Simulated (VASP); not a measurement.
**Ga2AsP under changes of volume**

One of the cells (20.817 Å³/atom); the others are scaled copies at fixed shape and fractional positions:

```
As Ga P
1.0
     1.94499    1.12294    6.35419
    -1.94499    1.12294    6.35419
     0.00000   -2.24588    6.35419
As Ga P
1 2 1
Direct
  0.87518 0.87518 0.87518
  0.49744 0.49744 0.49744
  0.00250 0.00250 0.00250
  0.37489 0.37489 0.37489
```

The cell comes from a database or a generator and needn't be the stable form of this composition.

```yaml
Program: VASP 6.6.1
Functional: LDA
Potentials_or_basis: VASP PAW LDA potentials, release 64 (As, Ga_d, P)
Cutoff: 520 eV
k_mesh: 8 × 8 × 8
Occupations: gaussian, width 0.02 eV
Spin: no spin polarisation
```

```tsv
volume (Å³/atom)	energy over the lowest point (meV/atom)	pressure (GPa)	gap on the mesh (eV)	largest force (eV/Å)
19.985	?	?	?	?
20.401	2.21	1.7	1.14	0.021
20.817	0.00	0.0	1.03	0.005
21.234	2.04	-1.6	0.89	0.011
21.650	7.89	-3.0	0.76	0.025
```

Q: What does the run at 19.985 Å³/atom give?

A: Energy over the lowest point 9.18 meV/atom; pressure 3.6 GPa; gap on the mesh 1.16 eV; largest force 0.039 eV/Å.

Worked out: A Birch-Murnaghan fit of order 2 (a polynomial in V^(-2/3)) to the other rows has its minimum at 20.82 Å³/atom with B0 = V·E''(V) = 81 GPa at fixed shape and positions, which overstates the stiffness. It gives 9.08 meV/atom at 19.985 Å³/atom, against the run's 9.18, and -dE/dV = 3.6 GPa, against 3.6. A parabola through the other rows of the gap, of slope -4.84 eV per unit of ln V there, extrapolates to 1.25 eV, against the run's 1.16.

Energies are extrapolated to zero smearing.

A mesh can miss the band edges. Spin-orbit coupling on As, Ga is left out.

Run times: 5 timed runs behind this (LDA equation of state; inputs of 4 atoms) took 93 s to 1.9 min of wall time each (median 1.7 min), on 2 MPI ranks of AMD EPYC 9R14 (Zen 4). Launch command: `mpirun -np 2 vasp_std > vasp.out`. The hosts were shared, so the times are rough.
